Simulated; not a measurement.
# BaO2 (I4/mmm): further runs

Aim: see how the results for BaO2 move with the level of theory and the settings. Levels: r2SCAN50, HF. Tasks: band structure.

Program: an electronic-structure code. These are calculated values, not measurements. Logs are shortened: lines on timing, memory, paths and dates and some standing lists are left out, and cuts for length are marked.

## 1. Starting point

The structure is tetragonal, space group I4/mmm (No. 139). Conventional cell: a = 3.802 Å, b = 3.802 Å, c = 6.779 Å, α = 90.00°, β = 90.00°, γ = 90.00°. Ba (site symmetry 4/mmm) has 10 O at 2.65 to 2.79 Å as nearest neighbours. O (site symmetry 4mm) is surrounded by 1 O at 1.48 Å.

## 2. Band structure, r2SCAN50

Input file input:

```
crystal:
  lattice:
    - [-1.9008, 1.9008, 3.3893]
    - [1.9008, -1.9008, 3.3893]
    - [1.9008, 1.9008, -3.3893]
  atoms:
    - { symbol: Ba, position: [0.0, 0.0, 0.0] }
    - { symbol: O, position: [0.6093, 0.6093, 0.0] }
    - { symbol: O, position: [0.3907, 0.3907, 0.0] }
hamiltonian:
  xc: r2scan50
  pseudopotentials: { kind: paw }
kpoints:
  mp_grid: { grid: [5, 5, 5] }
  band_path:
    path:
      - [[0.0, 0.0, 0.0], [0.0, 0.0, 0.5], [-0.1572616499, 0.1572616499, 0.5], [-0.3286308249, 0.3286308249, 0.3286308249], [0.0, 0.0, 0.0], [0.5, 0.5, -0.5], [0.3286308249, 0.6713691751, -0.3286308249], [0.0, 0.5, 0.0], [0.25, 0.25, 0.25], [0.5, 0.5, -0.1572616499], [0.5, 0.5, -0.5]]
      - [[0.0, 0.0, 0.5], [0.25, 0.25, 0.25]]
    npoints: 4
scf:
  occupations: { method: fermi_dirac, width: 0.05 }
  n_extra_bands: 7
output:
  forces: true
  stress: true
  eigenvalues: true
  fatbands: false
```

Potentials or basis: built-in PAW.

Output:

```text
Warning: output.stress: scf.convergence.dr2_threshold = 1e-7 eV (the SCF's general default) is looser than the 3e-10 eV advised for a printed stress (1e-10 eV for each atom of the cell: 3). What an SCF threshold leaves in a stress goes as its square root, and in the free energy as the threshold itself, and one threshold admits the most on a small cell: of the crystals measured, under no hybrid functional and no lock of the moments, on runs that ended without the residual-converged pass, on stresses that held no estimate of that error, the worst erred by over 100 MPa in a component at 1e-7 eV an atom and by under 5 at 1e-10. Set scf.convergence.dr2_threshold to 3e-10 eV or tighter. The threshold is an SCF's pass mark: one that does not reach it within its budget of iterations ends unconverged, or closes short of it on a stop that the run arms, and scf.convergence.dr2_threshold's page says what that costs each kind of run
Warning: output.stress: scf.exx.energy_threshold = 1e-6 eV is looser than the 3e-8 eV advised for a stress under a hybrid functional (1e-8 eV for each atom of the cell: 3). Every SCF of the exchange loop can meet its threshold on dr2 while the loop round them stops early: no threshold on dr2 bounds what that leaves in the stress. Set scf.exx.energy_threshold to 3e-8 eV or tighter. The threshold is the loop's pass mark: a loop that does not reach it within its budget of cycles ends unconverged, and scf.exx.energy_threshold's page has the law
scf.n_extra_bands = 7 over 11 filled bands (N_el = 22.0): the run solves 18 bands
GPUs: using 1 of 1 available (devices: 1).
Engine: dft, x86_64-unknown-linux-gnu
Pseudopotentials: kind: paw
Pseudopotential: Ba, paw, valence charge 10, recommended cutoff 500 eV (meta_gga), Ba.paw
Pseudopotential: O, paw, valence charge 6, recommended cutoff 500 eV (meta_gga), O.paw
Functional definition: r2SCAN50
  parameter a = 0.5
  parameter k0 = 0.174
  parameter k1 = 0.065
  parameter a1 = 4.9479
  exchange = (1 - a)*r2scan_x(k0 = k0, k1 = k1, a1 = a1) + a*exact_x
  correlation = r2scan_c
device memory: the entry about to start is reckoned to put 0.8 GiB on a device that reports 67.9 GiB free (of which the cap on the GPU budget leaves the run 18.0 GiB)
GPU FFT provider: cuFFT
GPU libraries: cuBLAS 13.8.2, cuFFT 12.4.0, cuSOLVER 12.3.4
Crystal: 3 atoms, lattice volume = 48.983 Å³
Basis set: ecut = 500 eV, 1241 PW (Γ), exchange–correlation on 128×128×128 points (64 copies of the dense FFT grid, shifted against one another)
Bands: 18, of which v1, the nominal top of the filled ones, is band 11 counted from 1 (10 counted from 0)
Symmetry: 16 space group operations
Space group: I4/mmm (ITA 139), of the structure as read, at distance tolerance 3.7e-5 Å
k-points: 18 of 125
Non-local potential: Ba, projectors of the file, l = 0: 3, l = 1: 2, l = 2: 2, l = 3: 2
Non-local potential: O, projectors of the file, l = 0: 2, l = 1: 2, l = 2: 1
PAW form: soft (Blöchl's): semilocal exchange-correlation on the pseudo side does not see the compensation charge
PAW frozen core: Ba, regenerated for the run's functional, and the local potential with it (the file was generated under x = pbe(κ = 0.804, μ = 0.2195149727645171), c = pbe(β = 0.06672455060314922))
PAW frozen core: O, regenerated for the run's functional, and the local potential with it (the file was generated under x = pbe(κ = 0.804, μ = 0.2195149727645171), c = pbe(β = 0.06672455060314922))
PAW one-centre angular grid: Ba, 302 points (default); XC on 160 Gauss nodes
PAW one-centre angular grid: O, 302 points (default); XC on 160 Gauss nodes
Initial density: superposition of atomic densities (neutral atoms: chi_scale 0, normalization atom), corrected by the library's trained network
Initial wavefunctions: pseudopotential atomic-orbital guess
GPU buffer pool allocated for 32768 grid points (all kernels)
GPU transforms: local potential and band sums: pruned to the plane-wave sphere, on 32×32×32
Functional: x = r2scan, c = r2scan; τ floored in thin density (d = 2e-4 eV/Å³), warm-up for x = 0.5 r2scan + 0.5 exact, c = r2scan; τ floored in thin density (d = 2e-4 eV/Å³)
SCF iter   1: F=—  HF=-7102.593130 eV  |F-HF|=—  |Δ(HF+E_count)|=         —  Δρ=7.20e-3  dr2=2.82e-2  dr2_τ=1.32e-1  ethr=1.77e-3  ⟨swp⟩=13.1  Hψ=2113  notcnv=0
preconditioner: auto → none  [insulator: Δε(μ)=3.041 eV  Ē_g=16.323 eV  σ=0.050 eV  W_gap=1.00  n_scr=14 (ndim 8)  ℏωp=23.7 eV  f_vac=0.007  D(μ)=0.00/eV (n_scr^D=0)]
SCF iter   2: F=—  HF=-7102.688067 eV  |F-HF|=—  |Δ(HF+E_count)|=   9.49e-2  Δρ=4.34e-3  dr2=3.34e-3  dr2_τ=9.65e-4  ethr=1.28e-4  ⟨swp⟩=6.6  Hψ=1172  notcnv=0  defer=12
SCF iter   3: F=-7102.687768 eV  HF=-7102.687895 eV  |F-HF|=1.27e-4  |Δ(HF+E_count)|=   1.72e-4  Δρ=1.52e-3  dr2=6.66e-4  dr2_τ=1.13e-4  ethr=1.52e-5  ⟨swp⟩=4.6  Hψ=838  notcnv=0  defer=8
SCF 1 stopped early in 3 iterations: F = -7102.687768 eV  dr2 = 6.66e-4
device memory: the entry about to start is reckoned to put 1.4 GiB on a device that reports 67.9 GiB free (of which the cap on the GPU budget leaves the run 18.0 GiB)
GPU FFT provider: cuFFT
GPU libraries: cuBLAS 13.8.2, cuFFT 12.4.0, cuSOLVER 12.3.4
Initial density: handed on by an earlier stage of this run
[... 25 lines left out ...]
Frozen-core exchange: fock
SCF iter   1: F=—  HF=-7101.292956 eV  |F-HF|=—  |Δ(HF+E_count)|=         —  Δρ=2.66e-4  dr2=1.83e-5  dr2_τ=2.18e-6  ethr=5.85e-6  ⟨swp⟩=5.7  Hψ=928  notcnv=0
preconditioner: auto → none  [insulator: Δε(μ)=7.250 eV  Ē_g=20.146 eV  σ=0.050 eV  W_gap=1.00  n_scr=14 (ndim 8)  ℏωp=22.5 eV  f_vac=0.011  D(μ)=0.00/eV (n_scr^D=0)]
SCF iter   2: F=—  HF=-7101.292956 eV  |F-HF|=—  |Δ(HF+E_count)|=   3.44e-7  Δρ=6.99e-5  dr2=8.70e-7  dr2_τ=3.92e-7  ethr=7.75e-8  ⟨swp⟩=4.6  Hψ=739  notcnv=0  defer=4
SCF iter   3: F=—  HF=-7101.292958 eV  |F-HF|=—  |Δ(HF+E_count)|=   1.91e-6  Δρ=5.07e-5  dr2=8.27e-7  dr2_τ=1.04e-7  ethr=2.74e-9  ⟨swp⟩=5.3  Hψ=1140  notcnv=0  defer=1
SCF iter   4: F=—  HF=-7101.292958 eV  |F-HF|=—  |Δ(HF+E_count)|=   2.36e-7  Δρ=2.20e-5  dr2=2.31e-7  dr2_τ=2.55e-8  ethr=2.74e-9  ⟨swp⟩=5.0  Hψ=769  notcnv=0  defer=3
SCF iter   5: F=—  HF=-7101.292958 eV  |F-HF|=—  |Δ(HF+E_count)|=   8.08e-8  Δρ=7.46e-6  dr2=2.82e-8  dr2_τ=1.18e-9  ethr=9.12e-10  ⟨swp⟩=4.4  Hψ=652  notcnv=0  defer=7
SCF iter   6: F=-7101.292957 eV  HF=-7101.292957 eV  |F-HF|=4.22e-10  |Δ(HF+E_count)|=   1.08e-8  Δρ=1.23e-6  dr2=4.49e-10  dr2_τ=1.75e-11  ethr=1.18e-10  ⟨swp⟩=5.3  Hψ=913  notcnv=0  defer=5
SCF 3 converged in 6 iterations: F = -7101.292957 eV  dr2 = 4.49e-10
  Residual-converged pass: ⟨swp⟩=4.0  Hψ=878  notcnv=0  max |occ|·‖R‖ = 4.4e-7 eV (tolerance 5.4e-7 eV)  dr2=4.96e-10  dr2_τ=2.39e-11  dr2_onsite=1.07e-10  max |Δocc| = 0.0e0
hybrid outer 2: dexx = +7.271e-6 eV, tail = 3.13e-7 eV, Δε = 6.81e-3 eV (about 3.12e-4 eV left of the loop's levels), ΔF = 5.01e-2 eV/Å (tail 1.05e-2)
GPU FFT provider: cuFFT
GPU libraries: cuBLAS 13.8.2, cuFFT 12.4.0, cuSOLVER 12.3.4
GPU buffer pool allocated for 32768 grid points (all kernels)
GPU transforms: local potential and band sums: pruned to the plane-wave sphere, on 32×32×32
Exchange kernel: α = 0.5000, full range, Wigner–Seitz truncation, v(0) = 11588.3012 eV·Å³, q-mesh 5×5×5, nearest image of the exchange supercell L = 19.01 Å, pair-density grid 20×20×20, without the augmentation charges, whose exchange is taken in its separable form by FFT convolution over the k-point mesh (sized by the pseudopotential files, 25×25×24 at the most), smooth part of the exact exchange by density-matrix convolution in up to 2.73 GiB of GPU memory as planned if the GPU has room (build and FFT work areas not counted)
Frozen-core exchange: fock
SCF iter   1: F=—  HF=-7101.292959 eV  |F-HF|=—  |Δ(HF+E_count)|=         —  Δρ=1.22e-5  dr2=2.25e-8  dr2_τ=3.16e-9  ethr=7.12e-9  ⟨swp⟩=6.8  Hψ=895  notcnv=0
preconditioner: auto → none  [insulator: Δε(μ)=7.254 eV  Ē_g=20.146 eV  σ=0.050 eV  W_gap=1.00  n_scr=14 (ndim 8)  ℏωp=22.5 eV  f_vac=0.011  D(μ)=0.00/eV (n_scr^D=0)]
SCF iter   2: F=—  HF=-7101.292959 eV  |F-HF|=—  |Δ(HF+E_count)|=   6.98e-9  Δρ=6.36e-6  dr2=5.07e-9  dr2_τ=1.04e-9  ethr=9.41e-11  ⟨swp⟩=5.2  Hψ=764  notcnv=0  defer=4
SCF iter   3: F=-7101.292959 eV  HF=-7101.292959 eV  |F-HF|=5.38e-10  |Δ(HF+E_count)|=  3.34e-10  Δρ=2.05e-6  dr2=7.39e-10  dr2_τ=8.54e-11  ethr=2.10e-11  ⟨swp⟩=5.1  Hψ=695  notcnv=0  defer=7
SCF 4 converged in 3 iterations: F = -7101.292959 eV  dr2 = 7.39e-10
  Residual-converged pass: ⟨swp⟩=4.0  Hψ=856  notcnv=0  max |occ|·‖R‖ = 4.2e-7 eV (tolerance 4.6e-7 eV)  dr2=7.79e-10  dr2_τ=8.68e-11  dr2_onsite=5.81e-11  max |Δocc| = 0.0e0
hybrid outer 3: dexx = +2.031e-8 eV, tail = 2.51e-9 eV, Δε = 1.86e-4 eV (about 1.97e-5 eV left of the loop's levels), ΔF = 1.58e-3 eV/Å (tail 5.94e-4)
device memory: the entry about to start is reckoned to put 0.6 GiB on a device that reports 68.5 GiB free (of which the cap on the GPU budget leaves the run 18.0 GiB)
NSCF: frozen V_eff on 46 k-points, pencils in batches of 32, up to order 80
hybrid SCF converged: 3 outer / 15 inner (+3 warm-up), last move |dexx| = 2.03e-8 eV, tail = 2.51e-9 eV
Stability not checked: this state was not tested for a lower state beside it, because the functional holds exact exchange (a hybrid, or Hartree-Fock), whose exchange loop this test does not read (fock_operator; see scf.lower_state_search)
Free energy (F): -7101.292959 eV
Frozen-core exchange: fock
Harris-Foulkes:  -7101.292959 eV  (|F-HF|=5.38e-10)
Internal energy: -7101.292959 eV  (E = F + TS)
E sigma→0 (E₀):  -7101.292959 eV
Fermi energy:    8.995798 eV
--- Per-component energies (eV) ---
  E_band       = -121.116521
  E_kinetic    = 522.520694
  E_local      = -956.368251  (includes V_loc(G=0)·N_el)
  E_nonlocal   = 148.524362
  E_hartree    = 347.497051
  E_xc         = -167.225999
  E_vxc        = -187.525915  (∫ρ·V_xc dr)
  E_exx        = -133.465650  (= α·E_x^exact, valence–valence)
  E_paw        = -5573.807271  (= ΣΔE_a)
  E_vpaw       = -82.534092  (= ΣTr[D̂ρ^β])
  E_aug_tail   = 0.001969  (compensation charges beyond the density's cutoff)
  E_vtau       = 6.202635  (kinetic-family band-sum trace: ∫τ·v_τ [+ j·A + Jᵃ·Aᵃ] dr)
  E_ewald      = -1288.653188
  E_core_change = -0.316678  (= ΣΔE_core)
  E_smearing   = -0.000000  (= −TS)
  E_closure    = 0.000004  (closes the sum)
  Σ components = -7101.292959   (vs F -7101.292959, Δ=-1.82e-12)
--- Forces (eV/Å), atoms counted from 1 ---
  atom   1  Ba    -0.00000000     0.00000000     0.00000000
  atom   2  O     -0.00000000    -0.00000000    -1.38682168
  atom   3  O      0.00000000    -0.00000000     1.38682168
  max |Σ_I F_I| component: 3.47e-18 eV/Å
--- Stress (GPa, compression-positive) ---
       -1.259587       0.000000       0.000000
        0.000000      -1.259587      -0.000000
       -0.000000       0.000000      -5.745792
  P = ⅓ Tr σ = -2.7550 GPa (-27.550 kbar)
--- Band table (eV; the first three rows and the last of 18) ---
  k-point 0: bands = ["-23.5442", "-18.4511", "-11.6275", "-5.8433", "-5.8433", "-5.7904", "-0.4822", "1.4374", "1.4374", "4.1464", "4.1464", "13.8312", "15.2589", "17.7310", "18.3233", "18.4512", "18.6788", "18.9093"]
  k-point 1: bands = ["-23.3290", "-18.6966", "-11.7443", "-6.2524", "-5.7782", "-5.6891", "-0.3076", "0.3390", "1.5728", "3.7249", "4.8507", "15.6692", "16.7795", "17.3940", "17.4905", "17.9096", "18.6280", "19.8969"]
  k-point 2: bands = ["-23.0215", "-18.8589", "-11.9667", "-7.1304", "-6.8567", "-5.5424", "0.1358", "1.4897", "1.8804", "3.1145", "5.2022", "17.0495", "17.2712", "17.6861", "18.4670", "19.2217", "19.8031", "20.3038"]
  k-point 17: bands = ["-23.1690", "-18.7985", "-12.6026", "-6.2222", "-6.0399", "-5.2703", "0.5782", "1.0515", "1.1008", "5.3023", "5.3240", "13.4710", "16.1957", "17.5801", "17.7391", "19.2358", "19.8131", "21.3403"]
```

It took 66 s on 1 × NVIDIA H100 80GB HBM3 with 2 threads of AMD EPYC 7R13 (Zen 3), shared host; peak memory 2.3 GiB.

What came out:

- Free energy: -7101.2930 eV
- Pressure: -2.8 GPa
- Largest force: 1.387 eV/Å
- Band gap on the k mesh: 7.25 eV, indirect (least direct gap 7.28 eV)
- Band gap along the path: 7.09 eV, direct

Forces in eV/Å, atoms in the order of the input:
```
Ba   0.000  0.000  0.000
O    0.000  0.000 -1.387
O    0.000  0.000  1.387
```

Levels at the corners of the path, in eV from the valence-band top:
```tsv
point	band 7	band 8	band 9	band 10	band 11	band 12	band 13	band 14	band 15	band 16
Γ	-5.88	-3.96	-3.96	-1.25	-1.25	8.43	9.86	12.33	12.93	13.05
X	-5.18	-3.46	-3.45	-2.38	-0.25	11.63	11.84	12.22	13.62	13.83
Y	-5.09	-4.49	-3.57	-1.60	-0.19	11.01	11.84	11.99	13.11	13.70
S	-5.08	-4.84	-4.83	-0.30	-0.23	9.63	10.43	11.78	13.22	13.27
Γ	-5.88	-3.96	-3.96	-1.25	-1.25	8.43	9.86	12.33	12.93	13.05
Z	-4.72	-3.87	-3.87	0.00	0.00	7.09	10.90	11.39	13.78	14.03
S1	-5.08	-4.84	-4.83	-0.30	-0.23	9.63	10.43	11.78	13.22	13.27
N	-5.31	-5.21	-4.27	-0.50	-0.42	8.86	10.47	11.58	12.71	14.09
P	-4.22	-3.54	-3.54	-1.24	-1.24	9.75	11.78	11.78	12.26	16.01
Y1	-5.09	-4.49	-3.57	-1.60	-0.19	11.01	11.84	11.99	13.11	13.70
Z	-4.72	-3.87	-3.87	0.00	0.00	7.09	10.90	11.39	13.78	14.03
X	-5.18	-3.46	-3.45	-2.38	-0.25	11.63	11.84	12.22	13.62	13.83
P	-4.22	-3.54	-3.54	-1.24	-1.24	9.75	11.78	11.78	12.26	16.01
```

Caveat: the k mesh is coarse (spacing up to 0.47 Å⁻¹), so the values aren't converged, least of all with exact exchange; the k mesh misses the band edges, so the gap on the mesh is wider than the one along the path; spin-orbit coupling is left out, which moves the levels of the heavy elements; the PAW data sets come from PBE, with cores solved anew for the run's functional, which leaves a small shift of forces and pressure; forces of over 1 eV/Å show positions far from the minimum, so gaps and moduli don't describe the material at rest; the thresholds are loose for stress.

(Part 1 of 2 ends here.)
